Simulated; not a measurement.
# Ga2AsP (R3m): reference runs

How does Ga2AsP come out in PBE? The cell is run as given and disturbed.

Everything below comes from runs of the program. Logs are shortened: lines on timing, memory, paths and dates and some standing lists are left out, and cuts for length are marked.

## 1. The structure

It takes space group R3m (No. 160, trigonal). Conventional cell: a = 3.930 Å, b = 3.930 Å, c = 19.252 Å, α = 90.00°, β = 90.00°, γ = 120.00°. As (site symmetry 3m) is surrounded by 4 Ga at 2.42 to 2.45 Å. Ga (site symmetry 3m) has 1 P at 2.36 Å and 3 As at 2.42 Å as nearest neighbours. Ga (site symmetry 3m) has 3 P at 2.39 Å and 1 As at 2.45 Å as nearest neighbours. P (site symmetry 3m) is surrounded by 4 Ga at 2.36 to 2.39 Å.

The cell comes from a database or a generator and needn't be the stable form of this composition.

## 2. Single point, PBE

Contents of input.yaml:

```yaml
crystal:
  lattice:
    - [1.965109438, 1.134556463, 6.4172648725]
    - [-1.965109438, 1.134556463, 6.4172648725]
    - [0.0, -2.269112926, 6.4172648725]
  atoms:
    - { symbol: As, position: [0.87506653, 0.87506653, 0.87506653] }
    - { symbol: Ga, position: [0.49750896, 0.49750896, 0.49750896] }
    - { symbol: Ga, position: [0.0024443, 0.0024443, 0.0024443] }
    - { symbol: P, position: [0.37498022, 0.37498022, 0.37498022] }
hamiltonian:
  xc: pbe
  pseudopotentials: { kind: paw }
kpoints:
  mp_grid: { grid: [8, 8, 8] }
scf:
  occupations: { method: fermi_dirac, width: 0.05 }
output:
  forces: true
  stress: true
  eigenvalues: true
```

Potentials or basis: built-in PAW.

Launch:

```
> dft run input.yaml --threads 2 --pin off --max-ram 5120MiB --backend cpu --events-out ev --progress --plain --runs-dir out
```

What it wrote:

```text
Warning: RAYON_NUM_THREADS=2 ignored (pool sized by the plan → 2); use --threads N
basis.fft_grid_basis auto: the FFT boxes are laid along the combinations [[1, 0, -1], [0, 1, -1], [0, 0, 1]] of the cell's own vectors, 3.930, 3.930 and 6.807 Å long. The dense box has 27×27×48 points. Along the cell's own vectors, as sized, it would have 48×48×48, 3.16 times as many. Of the 6 symmetry operations that the crystal satisfies within crystal.symmetry.tolerance (time reversal apart; of a slab, those that keep its plane) the dense box along the cell's own vectors carries 6, and the one as laid loses 4 of those. basis.fft_grid_basis: typed keeps the cell's own vectors: state it where this run's energies or levels are differenced outside the engine with another run's, or held beside a run that keeps those vectors.
Engine: dft, aarch64-unknown-linux-gnu
Pseudopotentials: kind: paw
Pseudopotential: As, paw, valence charge 15, recommended cutoff 420 eV (normal), As.paw
Pseudopotential: Ga, paw, valence charge 13, recommended cutoff 420 eV (normal), Ga.paw
Pseudopotential: P, paw, valence charge 5, recommended cutoff 420 eV (normal), P.paw
Functional definition: PBE
  parameter kappa = 0.804
  parameter beta = 0.06672455060314922
  exchange = pbe_x(kappa = kappa, mu = beta*pi^2/3)
  correlation = pbe_c(beta = beta)
Crystal: 4 atoms, lattice volume = 85.845 Å³
Basis set: ecut = 420 eV, 1701 PW (Γ), FFT grids on a1−a3, a2−a3, a3, exchange–correlation on 54×54×96 points (8 copies of the dense FFT grid, shifted against one another)
Bands: 28, of which v1, the nominal top of the filled ones, is band 23 counted from 1 (22 counted from 0)
Symmetry: 6 space group operations
Space group: R3m (ITA 160), of the structure as read, at distance tolerance 4.4e-5 Å
k-points: 65 of 512 (time reversal used)
Non-local potential: As, projectors of the file, l = 0: 2, l = 1: 2, l = 2: 3, l = 3: 1
Non-local potential: Ga, projectors of the file, l = 0: 2, l = 1: 2, l = 2: 3, l = 3: 1
Non-local potential: P, projectors of the file, l = 0: 2, l = 1: 2, l = 2: 2
PAW form: soft (Blöchl's): semilocal exchange-correlation on the pseudo side does not see the compensation charge
PAW one-centre angular grid: As, 590 points (default); XC on 64 Gauss nodes
PAW one-centre angular grid: Ga, 590 points (default); XC on 64 Gauss nodes
PAW one-centre angular grid: P, 110 points (default); XC on 64 Gauss nodes
Initial density: superposition of atomic densities (neutral atoms: chi_scale 0, normalization atom), corrected by the library's trained network
Initial wavefunctions: pseudopotential atomic-orbital guess
Functional: x = pbe(κ = 0.804, μ = 0.2195149727645171), c = pbe(β = 0.06672455060314922)
SCF iter   1: F=—  HF=-13179.351475 eV  |F-HF|=—  |Δ(HF+E_count)|=         —  Δρ=1.69e-3  dr2=4.38e-3  ethr=1.77e-3  ⟨swp⟩=6.5  Hψ=8058  notcnv=0
preconditioner: auto → Resta (q_TF=auto, 2.459 Å⁻¹)  ε∞=3.8  [insulator: Δε(μ)=1.000 eV  Ē_g=14.271 eV  σ=0.050 eV  W_gap=1.00  n_scr=22 (ndim 8)  ℏωp=24.0 eV  f_vac=0.043  D(μ)=0.00/eV (n_scr^D=0)  ε∞_Penn≈3.8]
SCF iter   2: F=—  HF=-13179.348825 eV  |F-HF|=—  |Δ(HF+E_count)|=   2.65e-3  Δρ=1.06e-3  dr2=1.06e-3  ethr=9.53e-6  ⟨swp⟩=2.2  Hψ=3653  notcnv=0  defer=2
SCF iter   3: F=—  HF=-13179.348664 eV  |F-HF|=—  |Δ(HF+E_count)|=   1.61e-4  Δρ=4.46e-4  dr2=3.12e-4  ethr=2.31e-6  ⟨swp⟩=2.0  Hψ=2600  notcnv=0  defer=2
SCF iter   4: F=—  HF=-13179.348719 eV  |F-HF|=—  |Δ(HF+E_count)|=   5.51e-5  Δρ=1.89e-4  dr2=3.95e-5  ethr=6.77e-7  ⟨swp⟩=2.0  Hψ=2291  notcnv=0  defer=2
SCF iter   5: F=—  HF=-13179.348753 eV  |F-HF|=—  |Δ(HF+E_count)|=   3.32e-5  Δρ=4.75e-5  dr2=2.92e-6  ethr=8.59e-8  ⟨swp⟩=2.0  Hψ=2957  notcnv=0  defer=2
SCF iter   6: F=—  HF=-13179.348757 eV  |F-HF|=—  |Δ(HF+E_count)|=   4.41e-6  Δρ=1.73e-5  dr2=3.58e-7  ethr=6.35e-9  ⟨swp⟩=2.3  Hψ=3318  notcnv=0  defer=2
SCF iter   7: F=-13179.348757 eV  HF=-13179.348757 eV  |F-HF|=6.99e-8  |Δ(HF+E_count)|=   1.28e-7  Δρ=7.07e-6  dr2=3.28e-8  ethr=2.17e-10  ⟨swp⟩=8.7  Hψ=9959  notcnv=0
SCF 1 converged in 7 iterations: F = -13179.348757 eV  dr2 = 3.28e-8
SCF converged after 7 iterations
Free energy (F): -13179.348757 eV
Harris-Foulkes:  -13179.348757 eV  (|F-HF|=6.99e-8)
Internal energy: -13179.348757 eV  (E = F + TS)
E sigma→0 (E₀):  -13179.348757 eV
Entropy (-TS):   -0.000000 eV (-0.000 meV/atom)
Fermi energy:    8.248425 eV
--- Per-component energies (eV) ---
  E_band       = -373.540060
  E_kinetic    = 405.523250
  E_local      = -6386.680645  (includes V_loc(G=0)·N_el)
  E_nonlocal   = 212.987973
  E_hartree    = 3124.822383
  E_xc         = -279.151882
  E_vxc        = -256.404559  (∫ρ·V_xc dr)
  E_paw        = -6382.675888  (= ΣΔE_a)
  E_vpaw       = -598.609372  (= ΣTr[D̂ρ^β])
  E_aug_tail   = -0.000229  (compensation charges beyond the density's cutoff)
  E_ewald      = -3874.173718
  E_smearing   = -0.000000  (= −TS)
  E_closure    = -0.000000  (closes the sum)
  Σ components = -13179.348757   (vs F -13179.348757, Δ=0.00e0)
--- Forces (eV/Å), atoms counted from 1 ---
  atom   1  As     0.00000000     0.00000000     0.03688983
  atom   2  Ga    -0.00000000    -0.00000000    -0.03574328
  atom   3  Ga    -0.00000000     0.00000000     0.03137814
  atom   4  P      0.00000000     0.00000000    -0.03253623
  max |Σ_I F_I| component: 1.15e-5 eV/Å
--- Stress (GPa, compression-positive) ---
        2.636128       0.000000       0.000000
        0.000000       2.636128      -0.000000
        0.000000      -0.000000       2.701028
  P = ⅓ Tr σ = 2.6578 GPa (26.578 kbar)
--- Band table (eV; the first three rows and the last of 65) ---
  k-point 0: bands = ["-27.2889", "-27.2855", "-27.2855", "-27.2754", "-27.2754", "-7.1488", "-7.0857", "-7.0857", "-7.0148", "-7.0148", "-6.9874", "-6.9387", "-6.9387", "-6.8642", "-6.8642", "-4.9651", "-3.0385", "1.0106", "6.4231", "6.4231", "7.6145", "7.7213", "7.7213", "8.7176", "8.9834", "11.3920", "11.3920", "11.4834"]
  k-point 1: bands = ["-27.2887", "-27.2855", "-27.2854", "-27.2755", "-27.2753", "-7.1490", "-7.0918", "-7.0810", "-7.0171", "-7.0135", "-6.9872", "-6.9424", "-6.9344", "-6.8671", "-6.8642", "-4.7886", "-2.9218", "1.1174", "5.3125", "6.1537", "6.2150", "7.3015", "7.3167", "9.7430", "10.0461", "11.2101", "11.9460", "11.9620"]
  k-point 2: bands = ["-27.2884", "-27.2857", "-27.2851", "-27.2755", "-27.2749", "-7.1539", "-7.1027", "-7.0703", "-7.0219", "-7.0097", "-6.9942", "-6.9416", "-6.9246", "-6.8734", "-6.8632", "-4.2849", "-2.6249", "1.2945", "3.9042", "4.2688", "5.8057", "6.4910", "6.5971", "10.0639", "10.4967", "11.2911", "12.9529", "13.0771"]
  k-point 64: bands = ["-27.2889", "-27.2855", "-27.2855", "-27.2754", "-27.2754", "-7.1407", "-7.0843", "-7.0843", "-7.0126", "-7.0126", "-7.0018", "-6.9419", "-6.9419", "-6.8649", "-6.8649", "-4.3628", "-4.0815", "3.4874", "3.7768", "6.6596", "6.6596", "7.2713", "7.2713", "9.1890", "9.6558", "12.0576", "12.0576", "12.5483"]
```

It took 8 s on 2 threads of Arm Neoverse V2, shared host; peak memory 0.42 GiB.

Results:

- Free energy: -13179.3488 eV
- Pressure: 2.7 GPa
- Largest force: 0.037 eV/Å
- Band gap on the k mesh: 1.00 eV, direct

Forces on the atoms (eV/Å):
```
As   0.000  0.000  0.037
Ga   0.000  0.000 -0.036
Ga   0.000  0.000  0.031
P    0.000  0.000 -0.033
```

Levels at points of the mesh, in eV from the valence-band top:
```csv
k point,band 19,band 20,band 21,band 22,band 23,band 24,band 25,band 26,band 27,band 28
"(0.00, 0.00, 0.00)",-1.30,-1.30,-0.11,0.00,0.00,1.00,1.26,3.67,3.67,3.76
"(0.00, 0.00, -0.50)",-6.20,-3.38,-3.25,-2.34,-1.89,2.02,2.48,4.69,4.75,6.27
"(0.00, -0.50, -0.50)",-6.68,-2.79,-2.77,-1.21,-1.18,1.19,1.47,1.69,4.58,4.62
"(-0.50, -0.50, -0.50)",-3.94,-1.06,-1.06,-0.45,-0.45,1.47,1.93,4.34,4.34,4.83
```

## 3. Single point, PBE (atoms moved at random, drawn with an rms of 0.05 Å)

Contents of input.yaml:

```yaml
crystal:
  lattice:
    - [1.965109438, 1.134556463, 6.4172648725]
    - [-1.965109438, 1.134556463, 6.4172648725]
    - [0.0, -2.269112926, 6.4172648725]
  atoms:
    - { symbol: As, position: [0.871775, 0.883062, 0.869879] }
    - { symbol: Ga, position: [0.500478, 0.4881, 0.501686] }
    - { symbol: Ga, position: [-0.008433, 0.01256, 0.009583] }
    - { symbol: P, position: [0.369136, 0.374048, 0.38261] }
hamiltonian:
  xc: pbe
  pseudopotentials: { kind: paw }
kpoints:
  mp_grid: { grid: [8, 8, 8] }
scf:
  occupations: { method: fermi_dirac, width: 0.05 }
output:
  forces: true
  stress: true
  eigenvalues: true
```

Potentials or basis: built-in PAW.

Launch:

```
> dft run input.yaml --threads 2 --pin off --max-ram 5120MiB --backend cpu --events-out ev --progress --plain --runs-dir out
```

What it wrote:

```text
Warning: RAYON_NUM_THREADS=2 ignored (pool sized by the plan → 2); use --threads N
basis.fft_grid_basis auto: the FFT boxes are laid along the combinations [[1, 0, -1], [0, 1, -1], [0, 0, 1]] of the cell's own vectors, 3.930, 3.930 and 6.807 Å long. The dense box has 27×27×48 points. Along the cell's own vectors, as sized, it would have 48×48×48, 3.16 times as many. basis.fft_grid_basis: typed keeps the cell's own vectors: state it where this run's energies or levels are differenced outside the engine with another run's, or held beside a run that keeps those vectors.
[... 10 set-up lines as earlier in the session ...]
Crystal: 4 atoms, lattice volume = 85.845 Å³
Basis set: ecut = 420 eV, 1701 PW (Γ), FFT grids on a1−a3, a2−a3, a3, exchange–correlation on 54×54×96 points (8 copies of the dense FFT grid, shifted against one another)
Bands: 28, of which v1, the nominal top of the filled ones, is band 23 counted from 1 (22 counted from 0)
Symmetry: 1 space group operations
Space group: P1 (ITA 1), of the structure as read, at distance tolerance 4.4e-5 Å
k-points: 260 of 512 (time reversal used)
[... 10 set-up lines as earlier in the session ...]
SCF iter   1: F=—  HF=-13179.319971 eV  |F-HF|=—  |Δ(HF+E_count)|=         —  Δρ=1.68e-3  dr2=4.57e-3  ethr=1.77e-3  ⟨swp⟩=6.5  Hψ=32428  notcnv=0
preconditioner: auto → Resta (q_TF=auto, 2.459 Å⁻¹)  ε∞=3.8  [insulator: Δε(μ)=0.794 eV  Ē_g=14.263 eV  σ=0.050 eV  W_gap=1.00  n_scr=22 (ndim 8)  ℏωp=24.0 eV  f_vac=0.043  D(μ)=0.00/eV (n_scr^D=0)  ε∞_Penn≈3.8]
SCF iter   2: F=—  HF=-13179.317118 eV  |F-HF|=—  |Δ(HF+E_count)|=   2.85e-3  Δρ=1.06e-3  dr2=1.06e-3  ethr=9.94e-6  ⟨swp⟩=2.2  Hψ=14657  notcnv=0  defer=16
SCF iter   3: F=—  HF=-13179.316948 eV  |F-HF|=—  |Δ(HF+E_count)|=   1.70e-4  Δρ=4.36e-4  dr2=2.97e-4  ethr=2.31e-6  ⟨swp⟩=2.4  Hψ=11141  notcnv=0  defer=16
SCF iter   4: F=—  HF=-13179.316985 eV  |F-HF|=—  |Δ(HF+E_count)|=   3.69e-5  Δρ=1.90e-4  dr2=4.22e-5  ethr=6.46e-7  ⟨swp⟩=2.0  Hψ=9078  notcnv=0  defer=16
SCF iter   5: F=—  HF=-13179.317017 eV  |F-HF|=—  |Δ(HF+E_count)|=   3.22e-5  Δρ=5.04e-5  dr2=3.23e-6  ethr=9.17e-8  ⟨swp⟩=2.0  Hψ=11808  notcnv=0  defer=16
SCF iter   6: F=—  HF=-13179.317021 eV  |F-HF|=—  |Δ(HF+E_count)|=   4.43e-6  Δρ=1.90e-5  dr2=4.06e-7  ethr=7.02e-9  ⟨swp⟩=2.1  Hψ=13168  notcnv=0  defer=16
SCF iter   7: F=-13179.317021 eV  HF=-13179.317021 eV  |F-HF|=8.43e-8  |Δ(HF+E_count)|=   3.96e-8  Δρ=7.66e-6  dr2=4.13e-8  ethr=2.17e-10  ⟨swp⟩=8.8  Hψ=40419  notcnv=0
SCF 1 converged in 7 iterations: F = -13179.317021 eV  dr2 = 4.13e-8
SCF converged after 7 iterations
Free energy (F): -13179.317021 eV
Harris-Foulkes:  -13179.317021 eV  (|F-HF|=8.43e-8)
Internal energy: -13179.317019 eV  (E = F + TS)
E sigma→0 (E₀):  -13179.317020 eV
Entropy (-TS):   -0.000002 eV (-0.001 meV/atom)
Fermi energy:    8.266009 eV
--- Per-component energies (eV) ---
  E_band       = -373.093609
  E_kinetic    = 405.606862
  E_local      = -6364.029815  (includes V_loc(G=0)·N_el)
  E_nonlocal   = 212.995285
  E_hartree    = 3113.648018
  E_xc         = -279.183159
  E_vxc        = -256.439856  (∫ρ·V_xc dr)
  E_paw        = -6382.629121  (= ΣΔE_a)
  E_vpaw       = -598.521526  (= ΣTr[D̂ρ^β])
  E_aug_tail   = -0.000233  (compensation charges beyond the density's cutoff)
  E_ewald      = -3885.724857
  E_smearing   = -0.000002  (= −TS)
  E_closure    = 0.000000  (closes the sum)
  Σ components = -13179.317021   (vs F -13179.317021, Δ=0.00e0)
--- Forces (eV/Å), atoms counted from 1 ---
  atom   1  As     0.47283524    -0.36354974     0.25909345
  atom   2  Ga    -0.47826597     0.33018767     0.20779742
  atom   3  Ga     0.27828875    -0.04577034    -0.42023735
  atom   4  P     -0.27286167     0.07913380    -0.04666917
  max |Σ_I F_I| component: 1.57e-5 eV/Å
--- Stress (GPa, compression-positive) ---
        3.271082      -0.298192       0.295630
       -0.298192       2.500773      -0.304610
        0.295630      -0.304610       2.516843
  P = ⅓ Tr σ = 2.7629 GPa (27.629 kbar)
--- Band table (eV; the first three rows and the last of 260) ---
  k-point 0: bands = ["-27.2241", "-27.2199", "-27.2143", "-27.2081", "-27.2068", "-7.1981", "-7.1504", "-7.1441", "-7.0727", "-7.0691", "-6.9588", "-6.9039", "-6.8916", "-6.8249", "-6.8231", "-4.9581", "-3.0662", "1.0486", "6.3049", "6.3907", "7.6228", "7.6960", "7.8648", "8.6420", "9.0100", "11.3004", "11.4022", "11.4849"]
  k-point 1: bands = ["-27.2240", "-27.2198", "-27.2143", "-27.2081", "-27.2067", "-7.2002", "-7.1512", "-7.1406", "-7.0735", "-7.0699", "-6.9577", "-6.9041", "-6.8931", "-6.8274", "-6.8230", "-4.7822", "-2.9499", "1.1560", "5.2279", "6.1010", "6.2786", "7.3042", "7.3527", "9.6535", "10.0722", "11.2123", "11.8152", "12.0032"]
  k-point 2: bands = ["-27.2239", "-27.2196", "-27.2143", "-27.2082", "-27.2062", "-7.2112", "-7.1503", "-7.1296", "-7.0779", "-7.0678", "-6.9629", "-6.9065", "-6.8862", "-6.8337", "-6.8213", "-4.2794", "-2.6543", "1.3306", "3.7866", "4.3868", "5.7212", "6.5199", "6.6267", "9.9796", "10.4868", "11.2997", "12.9033", "13.0923"]
  k-point 259: bands = ["-27.2241", "-27.2199", "-27.2143", "-27.2081", "-27.2068", "-7.1940", "-7.1496", "-7.1434", "-7.0716", "-7.0682", "-6.9695", "-6.9049", "-6.8930", "-6.8253", "-6.8234", "-4.3050", "-4.1503", "3.4216", "3.9038", "6.4561", "6.6221", "7.2279", "7.5041", "9.0545", "9.7336", "11.8599", "12.0751", "12.4133"]
```

It took 23 s on 2 threads of Arm Neoverse V2, shared host; peak memory 0.71 GiB.

What came out:

| Item | Value |
| --- | --- |
| Free energy | -13179.3170 eV |
| Pressure | 2.8 GPa |
| Largest force | 0.650 eV/Å |
| Band gap on the k mesh | 0.78 eV, direct |

Forces in eV/Å, atoms in the order of the input:
```
As   0.473 -0.364  0.259
Ga  -0.478  0.330  0.208
Ga   0.278 -0.046 -0.420
P   -0.273  0.079 -0.047
```

Stress tensor (GPa, compression positive):
```
 3.27 -0.30  0.30
-0.30  2.50 -0.30
 0.30 -0.30  2.52
```

A k mesh can miss the band edges.
